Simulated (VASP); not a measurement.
Runs of VASP 6.6.1 on Zr. The structure is cubic, space group Im-3m (No. 229). The conventional cell has a = 3.620 Å, b = 3.620 Å, c = 3.620 Å, α = 90.00°, β = 90.00°, γ = 90.00°. Zr (site symmetry m-3m) has 8 Zr at 3.14 Å as nearest neighbours. This isn't the form of Zr at room conditions, which is hcp.

| task | level | potentials or basis | spin | U | cell | cutoff (eV) | smearing | LDAUTYPE | hund's J | other keys | gap on the mesh (eV) | pressure (GPa) |
| --- | --- | --- | --- | --- | --- | --- | --- | --- | --- | --- | --- | --- |
| single point | PBE | VASP PAW PBE potentials, release 64 (Zr_sv) | off | - | as given | 500 | gaussian 0.1 eV | - | - | - | none | (b) |
| single point | RPBE | VASP PAW PBE potentials, release 64 (Zr_sv_GW) | off | - | as given | 550 | gaussian 0.1 eV | - | - | - | none | (a) |
| electron localisation function | PBE+D3(BJ)+U | VASP PAW PBE potentials, release 54 (Zr_sv) | collinear, ferromagnetic start | Zr d U = 3 eV | volume scaled by 1.15 | 500 | methfessel-paxton 0.2 eV | - | - | NBANDS = 10 | none | -9.2 |
| core levels | LDA+U | VASP PAW LDA potentials, release 54 (Zr_sv) | off | Zr d U = 3 eV, J = 1.0 eV | as given | 520 | gaussian 0.05 eV | 2 | 1 | LASPH = no; ALGO = VeryFast | none | -4.3 |
| single point | LDA | VASP PAW LDA potentials, release 54 (Zr_sv) | off | - | as given | 520 | gaussian 0.02 eV | - | - | - | none | -10.0 |

Alike in all rows: k mesh 10 × 10 × 10.

Question: Fill in the values left out.

Answer: (a) -1.8; (b) -3.3.

Caveats: the U is typed as a test and isn't derived for this compound (some runs); the PAW data sets were made with another functional, which shifts forces and pressure a little (some runs); pairwise dispersion overbinds metals, which lowers pressure and volume (some runs); U without spin polarisation on a metal has little footing (some runs).

A k mesh can miss the band edges, and the runs leave out spin-orbit coupling on Zr.

A gap of «none» marks a metal or a gap under the smearing width.

Timing: 5 timed runs behind this took 8.9 to 43 s of wall time each (median 15 s), on one MPI rank of various AMD EPYC and Intel Xeon processors. Among them: LDA single point, 8.9 s; PBE single point, 9.9 s; RPBE single point, 18 s. Launch command of the longest: `mpirun -np 1 vasp_std > vasp.out`. This isn't a like-for-like benchmark. The hosts were shared with other jobs.
